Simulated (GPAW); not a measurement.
Crystal: GaN.

```
CELL_PARAMETERS angstrom
3.21154 0.00000 0.00000
-1.60577 2.78127 0.00000
0.00000 0.00000 10.35684
ATOMIC_POSITIONS crystal
Ga 0.00000 0.00000 0.78587
Ga 0.66667 0.33333 0.03735
Ga 0.33333 0.66667 0.53735
Ga 0.00000 0.00000 0.28587
N 0.00000 0.00000 0.09304
N 0.66667 0.33333 0.34375
N 0.00000 0.00000 0.59304
N 0.33333 0.66667 0.84374
```

The cell is a database's computed one.

* Program: GPAW 26.7.0
* Task: relaxation of cell and atoms
* Functional: PBE
* Dispersion: D4
* Potentials or basis: GPAW PAW data sets (gpaw-data 1.2.1)
* Cutoff: 800 eV
* Basis: pw
* k mesh: 6 × 6 × 2
* Occupations: fermi-dirac, width 0.05 eV
* Spin: no spin polarisation

At the start: pressure 0.3 GPa; volume 11.56 Å³/atom.

How do energy, volume and symmetry change on relaxing?

Over 17 steps the energy falls by 29.6 meV/atom and the volume is 11.14 Å³/atom (-3.7 %); space group P6_3mc (No. 186, to 0.05 Å).

The path:
```
step  energy change (eV)  largest force (eV/Å)  pressure (GPa)  volume (Å³)
   1              0.0000                0.7414            0.28        92.51
   2             -0.0241                0.6790           -0.22        92.52
   3             -0.1583                0.4922           -6.05        92.42
   4             -0.1749                0.2975           -4.88        92.28
   5             -0.1885                0.1159           -4.30        91.96
   6             -0.2121                0.3673           -2.90        90.84
   7             -0.2212                0.3900           -2.35        90.30
   8             -0.2330                0.1860           -0.88        89.27
   9             -0.2351                0.0969           -0.13        89.02
  10             -0.2357                0.0400            0.18        88.97
  11             -0.2358                0.0203            0.20        88.98
  12             -0.2360                0.0115            0.17        89.00
  13             -0.2361                0.0215            0.14        89.01
  14             -0.2364                0.0353            0.06        89.04
  15             -0.2367                0.0301            0.00        89.07
  16             -0.2367                0.0115           -0.02        89.09
  17             -0.2367                0.0015           -0.01        89.09
```

Final structure:
```yaml
crystal:
  lattice:
    - [3.14828, -0.00002, 0.00000]
    - [-1.57415, 2.72648, 0.00000]
    - [0.00000, 0.00000, 10.37930]
  atoms:
    - { symbol: Ga, position: [0.00000, 0.00000, 0.78205] }
    - { symbol: Ga, position: [0.66667, 0.33333, 0.02408] }
    - { symbol: Ga, position: [0.33333, 0.66667, 0.52408] }
    - { symbol: Ga, position: [0.00000, 0.00000, 0.28205] }
    - { symbol: N, position: [0.00000, 0.00000, 0.09419] }
    - { symbol: N, position: [0.66667, 0.33333, 0.35963] }
    - { symbol: N, position: [0.00000, 0.00000, 0.59419] }
    - { symbol: N, position: [0.33333, 0.66667, 0.85963] }
```

Caveat: the k mesh is coarse; the data sets keep Ga 3d, Li 1s and Be 1s frozen, and some such compounds lay over 1.5 % in volume off other programs; the real-space grid changes only in steps as the cell moves.

Time and hardware: the PBE+D4 cell relaxation behind this (8 atoms in its input) took 17 min (wall time) on one thread of Arm Neoverse V2. The host was shared with other jobs.
